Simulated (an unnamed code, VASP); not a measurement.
# InP: VASP beside the unnamed code, part 2 of 2

One calculation is typed for both programs; each brings its own data sets. How far apart do they land? The cell is taken from a series of runs on this material, whose earlier steps may have relaxed, scaled, displaced or heated it; both programs get it as it stands.

VASP 6.6.1 and the unnamed code.

So far: Set-up; VASP: zone-centre phonons, r2SCAN.

In doubt: the program warns that the response may not be converged on this k-mesh, which bears on the force constants and all frequencies.

## 3. The unnamed code: zone-centre phonons, r2SCAN

Level of this step: the unnamed code beside VASP: Kohn-Sham DFT, plane waves, r2SCAN (unnamed code).

The unnamed code runs on its PAW soft_1 files.

The same cell, functional and mesh now go to the unnamed code, which takes its cutoff from its data sets.

Contents of input.yaml:

```yaml
crystal:
  lattice:
    - [0.0, 3.0718170927, 2.820039521]
    - [3.0718170927, 0.0, 2.820039521]
    - [3.0718170927, 3.0718170927, 0.0]
  atoms:
    - { symbol: P, position: [0.75, 0.75, 0.75] }
    - { symbol: In, position: [0.0, 0.0, 0.0] }
kpoints:
  mp_grid: { grid: [12, 12, 12] }
hamiltonian:
  xc: r2scan
  pseudopotentials: { kind: paw, paw: { folder: soft_1 } }
scf:
  occupations: { method: fixed }
output:
  eigenvalues: true
phonons:
  method: dfpt
  dielectric: true
  rigid_motions: translations
```

Started as:

```
dft run input.yaml --threads 4 --pin off --max-ram 10240MiB --backend cpu --events-out ev --progress --plain --runs-dir out
```

Numbers of over 12 decimals in the logs are rounded to 6 here.

The program printed:

```text
Engine: dft, aarch64-unknown-linux-gnu
Pseudopotentials: kind: paw
Pseudopotential: P, paw, valence charge 5, recommended cutoff 500 eV (meta_gga), soft_1/P.paw
Pseudopotential: In, paw, valence charge 13, recommended cutoff 500 eV (meta_gga), soft_1/In.paw
Functional definition: r2SCAN
  parameter k0 = 0.174
  parameter k1 = 0.065
  parameter a1 = 4.9479
  exchange = r2scan_x(k0 = k0, k1 = k1, a1 = a1)
  correlation = r2scan_c
Crystal: 2 atoms, lattice volume = 53.220 Å³
Basis set: ecut = 500 eV, 1363 PW (Γ), exchange–correlation on 160×160×160 points (125 copies of the dense FFT grid, shifted against one another)
Bands: 13, of which v1, the nominal top of the filled ones, is band 9 counted from 1 (8 counted from 0)
Symmetry: 8 space group operations
k-points: 868 of 1728 (irreducible under 1 space group operation, time reversal used)
Non-local potential: P, projectors of the file, l = 0: 2, l = 1: 2, l = 2: 1
Non-local potential: In, projectors of the file, l = 0: 2, l = 1: 2, l = 2: 2, l = 3: 1
PAW form: soft (Blöchl's): semilocal exchange-correlation on the pseudo side does not see the compensation charge
PAW frozen core: P, regenerated for the run's functional (the file was generated under x = pbe(κ = 0.804, μ = 0.219515), c = pbe(β = 0.066725))
PAW frozen core: In, regenerated for the run's functional (the file was generated under x = pbe(κ = 0.804, μ = 0.219515), c = pbe(β = 0.066725))
PAW one-centre angular grid: P, 302 points (default); XC on 160 Gauss nodes
PAW one-centre angular grid: In, 590 points (default); XC on 160 Gauss nodes
Initial density: superposition of atomic densities (chi_scale 0.1, normalization cell, long waves kept (reshape's long-wave potential 0.00 eV rms))
Initial wavefunctions: pseudopotential atomic-orbital guess
Functional: x = r2scan, c = r2scan; τ floored in thin density (d = 2e-4 eV/Å³)
SCF iter   1: F=—  HF=-6371.835940 eV  |F-HF|=—  |Δ(HF+E_count)|=         —  Δρ=3.39e-2  dr2=7.75e-1  dr2_τ=1.96e-2  ethr=3.10e-3  ⟨swp⟩=5.0  Hψ=61107  notcnv=0  defer=1672
preconditioner: auto → none  [insulator: Δε(μ)=0.704 eV  Ē_g=15.078 eV  n_scr=14 (ndim 8)  ℏωp=21.6 eV  f_vac=0.000  ε∞_Penn≈3.1]
SCF iter   2: F=—  HF=-6371.743693 eV  |F-HF|=—  |Δ(HF+E_count)|=   9.22e-2  Δρ=1.60e-2  dr2=8.65e-2  dr2_τ=2.03e-3  ethr=3.10e-3  ⟨swp⟩=2.4  Hψ=22225  notcnv=0  defer=1700
SCF iter   3: F=—  HF=-6371.756896 eV  |F-HF|=—  |Δ(HF+E_count)|=   1.32e-2  Δρ=6.00e-3  dr2=1.47e-2  dr2_τ=4.91e-4  ethr=4.80e-4  ⟨swp⟩=2.6  Hψ=16846  notcnv=0  defer=1724
SCF iter   4: F=—  HF=-6371.758400 eV  |F-HF|=—  |Δ(HF+E_count)|=   1.50e-3  Δρ=8.64e-4  dr2=3.27e-4  dr2_τ=1.13e-5  ethr=8.14e-5  ⟨swp⟩=3.0  Hψ=20835  notcnv=0  defer=1732
SCF iter   5: F=—  HF=-6371.758302 eV  |F-HF|=—  |Δ(HF+E_count)|=   9.74e-5  Δρ=1.68e-4  dr2=6.16e-6  dr2_τ=4.11e-7  ethr=1.81e-6  ⟨swp⟩=2.0  Hψ=20832  notcnv=0  defer=1736
SCF iter   6: F=—  HF=-6371.758305 eV  |F-HF|=—  |Δ(HF+E_count)|=   2.45e-6  Δρ=2.46e-5  dr2=4.71e-7  dr2_τ=7.77e-9  ethr=3.42e-8  ⟨swp⟩=3.0  Hψ=20699  notcnv=0  defer=226
SCF iter   7: F=—  HF=-6371.758305 eV  |F-HF|=—  |Δ(HF+E_count)|=   2.58e-7  Δρ=3.57e-6  dr2=8.05e-9  dr2_τ=9.10e-11  ethr=2.62e-9  ⟨swp⟩=2.0  Hψ=14540  notcnv=0  defer=2
SCF iter   8: F=-6371.758305 eV  HF=-6371.758305 eV  |F-HF|=1.82e-12  |Δ(HF+E_count)|=   4.20e-9  Δρ=2.27e-7  dr2=2.19e-11  dr2_τ=3.59e-12  ethr=1.00e-12  ⟨swp⟩=8.8  Hψ=89758  notcnv=0
SCF 1 converged in 8 iterations: F = -6371.758305 eV  dr2 = 2.19e-11
  greatest PAW one-centre occupation: 0.981 electrons in one spin orbital (limit 2), on the In atom at site 1 (counted from 0), in its partial waves of l = 2
NSCF: frozen V_eff on 3 k-points
DFPT response loops at Γ: preconditioner auto → none (the input reference at scf.mixing.eps_inf says where Resta's filter doesn't serve); β = 0.50; Broyden in place of MSR1
── the response to a field inside a basis, on 14×14×14 k-points: an SCF that follows is theirs, and a resumed run solves both again ──
Bands: 10, of which v1, the nominal top of the filled ones, is band 9 counted from 1 (8 counted from 0)
k-points: 735
Initial density: handed on by an earlier stage of this run
Initial wavefunctions: pseudopotential atomic-orbital guess (no wavefunctions were taken with the density)
Eigensolver: Dense (735 Hₖ)
SCF iter   1: F=—  HF=-6371.755827 eV  |F-HF|=—  |Δ(HF+E_count)|=         —  Δρ=6.77e-5  dr2=5.33e-7  dr2_τ=1.35e-6  ethr=1.00e-1
preconditioner: auto → none  [insulator: Δε(μ)=0.617 eV  Ē_g=13.007 eV  n_scr=14 (ndim 8)  ℏωp=21.6 eV  f_vac=0.017  ε∞_Penn≈3.8]
SCF iter   2: F=—  HF=-6371.755831 eV  |F-HF|=—  |Δ(HF+E_count)|=   3.86e-6  Δρ=3.43e-5  dr2=1.24e-7  dr2_τ=7.30e-8  ethr=2.96e-9
SCF iter   3: F=-6371.755832 eV  HF=-6371.755832 eV  |F-HF|=1.07e-8  |Δ(HF+E_count)|=   9.96e-7  Δρ=4.98e-6  dr2=2.12e-8  dr2_τ=6.33e-10  ethr=6.92e-10
SCF 1 converged in 3 iterations: F = -6371.755832 eV  dr2 = 2.12e-8
DFPT response loops at Γ: mixed as the last ones told, above
WARN: field response: ε∞ stands inside a basis, on 14×14×14 points; the force constants stand on the 12×12×12 k-mesh, whose period is 10.26 times the interband length at k = (0.0000, 0.0000, 0.0000), direct gap 0.571 eV, under 14: take them and everything formed from them as unconverged, and compare with a denser kpoints.mp_grid
SCF converged after 8 iterations
Free energy (F): -6371.758305 eV
Harris-Foulkes:  -6371.758305 eV  (|F-HF|=1.82e-12)
Internal energy: -6371.758305 eV  (E = F + TS)
E sigma→0 (E₀):  -6371.758305 eV
Fermi energy:    6.391365 eV
--- Per-component energies (eV) ---
  E_band       = -71.086624
  E_kinetic    = 285.532145
  E_local      = -1363.592421  (includes V_loc(G=0)·N_el)
  E_nonlocal   = 359.116134
  E_hartree    = 546.684484
  E_xc         = -198.605397
  E_vxc        = -158.437124  (∫ρ·V_xc dr)
  E_paw        = -4802.625011  (= ΣΔE_a)
  E_vpaw       = -296.407921  (= ΣTr[D̂ρ^β])
  E_aug_tail   = -0.000080  (compensation charges beyond the density's cutoff)
  E_vtau       = 9.333765  (kinetic-family band-sum trace: ∫τ·v_τ [+ j·A + Jᵃ·Aᵃ] dr)
  E_ewald      = -1199.142867
  E_core_change = 0.874707  (= ΣΔE_core)
  E_smearing   = -0.000000  (= −TS)
  E_closure    = 0.000000  (closes the sum)
  Σ components = -6371.758305   (vs F -6371.758305, Δ=0.00e0)
--- Band table (eV; the first three rows and the last of 868) ---
  k-point 0: bands = [... 5 lower, -5.4416, 6.0397, 6.0397, 6.3914, 6.9623, 10.5237, 10.6749, 10.6749]
  k-point 1: bands = [... 5 lower, -5.3648, 5.2550, 5.9467, 6.2191, 7.6263, 10.5055, 10.7906, 10.8294]
  k-point 2: bands = [... 5 lower, -5.1414, 4.0161, 5.7158, 6.0374, 8.1080, 10.7020, 11.0303, 11.2732]
  k-point 867: bands = [... 5 lower, -3.8270, 0.5916, 4.9842, 5.4937, 7.7737, 11.0293, 11.6939, 13.6367]
--- Phonons (Γ-DFPT): 4 representative perturbations + reference, on 868 of 1728 k-points (Σ response iterations 24) ---
  k mesh reduced under 1 symmetry operation, with k and −k counted as one. Each operation leaves every solved perturbation unchanged. A smaller set is not considered because the functional reads the kinetic-energy density
  ASR residual: 1.206e-4 → 0.000e0 eV/Å²; symmetrization residual: 5.611e-6 eV/Å²
  ASR residual per site (eV/Å²): 8.51e-5 1.21e-4
  Γ frequencies (cm⁻¹): 0.00 0.00 0.00 276.26 283.17 283.17
  ε∞ (high-frequency dielectric tensor):
       10.498127     0.000000     0.000000
        0.000000    10.498127     0.000000
        0.000000     0.000000    10.206409
  ε⁰ (static dielectric tensor: ions relaxed, cell fixed):
       14.123218     0.000000     0.000000
        0.000000    14.123218     0.000000
        0.000000     0.000000    13.090825
  ε⁰ − ε∞ (ionic part):
        3.625091     0.000000     0.000000
        0.000000     3.625091     0.000000
        0.000000     0.000000     2.884416
  softest optical mode at Γ: 276.26 cm⁻¹; the repairs (sum rule, projections) moved no ω² at Γ by more than (1.02 cm⁻¹)²
  Born effective charges Z* (e; rows j = field, columns β = displacement):
    site 0:
        -2.76927    0.00000   -0.00000
         0.00000   -2.76927   -0.00000
         0.00000   -0.00000   -2.40996
    site 1:
         2.76927    0.00000    0.00000
         0.00000    2.76927    0.00000
         0.00000    0.00000    2.40996
  Z* charge neutrality: 2.526e-4 e pre-enforcement
  solved inside a basis spanned on kpoints, on 14×14×14 k-points transformed towards the longest dipole: ε∞ is read to err by 3.1e-2, Z* by 1.4e-2 e (field_mesh: kpoints solves on kpoints); Z* is corrected for what the basis lacks
  optical modes at Γ without the LO–TO term, one row a degenerate level:
      ω (cm⁻¹)  modes    IR ((D/Å)²/amu)
        276.26      1             5.4930
        283.17      2            14.5061
  optical modes at Γ + LO–TO along q̂ = [1.0000, 0.0000, 0.0000]:
      ω (cm⁻¹)  modes    IR ((D/Å)²/amu)
        276.26      1             5.4930
        283.17      1             7.2531
        328.44      1             7.2531
  optical modes at Γ + LO–TO along q̂ = [0.0000, 1.0000, 0.0000]:
      ω (cm⁻¹)  modes    IR ((D/Å)²/amu)
        276.26      1             5.4930
        283.17      1             7.2531
        328.44      1             7.2531
  optical modes at Γ + LO–TO along q̂ = [0.0000, 0.0000, 1.0000]:
      ω (cm⁻¹)  modes    IR ((D/Å)²/amu)
        283.17      2            14.5061
        312.87      1             5.4930
```

Wall time 14 min (4 threads of Arm Neoverse N1, shared host); peak memory 3.4 GiB.

## 4. Side by side

Known differences besides the potentials themselves: VASP keeps PBE cores, the unnamed code makes them for the functional; fixed occupations in the unnamed code, narrow Gaussian smearing in VASP; the cutoff is 500 eV in the unnamed code and 550 eV in VASP; VASP uses finite displacements, the unnamed code perturbation theory. Total energies have different zeros and are not compared.

The two programs side by side:

```
                  quantity  unnamed  VASP  difference
     optical mode 1 (cm⁻¹)   276.3  275.5     +0.27 %
optical mode 2 to 3 (cm⁻¹)   283.2  282.0     +0.42 %
```

Modes are paired by rising frequency, not by their patterns, so a pair may set unlike modes beside each other; they are those without the splitting of longitudinal modes.

## 5. Outcome

```json
{"r.m.s. difference of the optical zone-centre modes, each program's sorted by frequency (zone-centre phonons, r2SCAN)": "1.1 cm⁻¹"}
```

The r.m.s. difference of the optical zone-centre modes, each program's sorted by frequency is 1.1 cm⁻¹ (zone-centre phonons, r2SCAN). Such differences can come from data sets, numerical settings and the points named under the comparisons, not from the functional's error against experiment.

[Lines on the potential files, build, host, timing and source positions are cut from VASP's logs without a mark.]

[Logs are printed without paths, hosts, clocks, repeated set-up lines and the standing remarks that a program may print on its own settings, such as how far it seeks lower states.]

[Hosts, paths, dates, database ids (printed as entryN), source tags and the programs' standing remarks are cut or masked in the printed files.]

[VASP runs that did not converge can be left out without a line of their own.]
